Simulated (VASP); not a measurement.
Crystal: NbRu.

```xyz
2
Lattice="3.0000 0.0000 0.0000 0.0000 3.0000 0.0000 0.0000 0.0000 3.3800" Properties=species:S:1:pos:R:3 pbc="T T T"
Ru    1.5000    1.5000    1.6900
Nb    0.0000    0.0000    0.0000
```

- Program: VASP 6.6.1
- Task: relaxation of cell and atoms
- Functional: r2SCAN
- Dispersion: D4
- Potentials or basis: VASP PAW PBE potentials, release 64 (Ru_pv, Nb_sv)
- Cutoff: 600 eV
- k mesh: 9 × 9 × 8
- Occupations: fermi-dirac, width 0.05 eV
- Spin: no spin polarisation

At the start: pressure 9.0 GPa; volume 15.21 Å³/atom.

**Question.** How do energy, volume and symmetry change on relaxing?

**Answer.** Over 11 steps the energy falls by 16.3 meV/atom and the volume is 15.72 Å³/atom (+3.4 %); space group P4/mmm (No. 123, to 0.05 Å).

Step by step:
| step | energy change (eV) | largest force (eV/Å) | pressure (GPa) | volume (Å³) |
| --- | --- | --- | --- | --- |
| 1 | 0.0000 | 0.0000 | 8.97 | 30.42 |
| 2 | 0.1455 | 0.0000 | -18.32 | 34.32 |
| 3 | -0.0296 | 0.0000 | -0.51 | 31.51 |
| 4 | -0.0297 | 0.0000 | -0.26 | 31.48 |
| 5 | -0.0324 | 0.0000 | -0.15 | 31.46 |
| 6 | -0.0326 | 0.0000 | -0.11 | 31.45 |
| 7 | -0.0326 | 0.0000 | -0.09 | 31.45 |
| 8 | -0.0326 | 0.0000 | -0.09 | 31.45 |
| 9 | -0.0326 | 0.0000 | 0.18 | 31.42 |
| 10 | -0.0326 | 0.0000 | 0.03 | 31.44 |
| 11 | -0.0326 | 0.0000 | 0.00 | 31.44 |

Final structure:
```xyz
2
Lattice="3.0538 0.0000 0.0000 0.0000 3.0538 0.0000 0.0000 0.0000 3.3716" Properties=species:S:1:pos:R:3 pbc="T T T"
Ru    1.5269    1.5269    1.6858
Nb    0.0000    0.0000    0.0000
```

Caveat: the PAW data sets were made with another functional, which shifts forces and pressure a little; pairwise dispersion overbinds metals, which lowers pressure and volume.

Cost: the r2SCAN+D4 cell relaxation behind this (2 atoms in its input) took 9 min (wall time) on one MPI rank of Intel Xeon Platinum 8488C (Sapphire Rapids). Launch command: `mpirun -np 1 vasp_std > vasp.out`. The host was shared with other jobs.
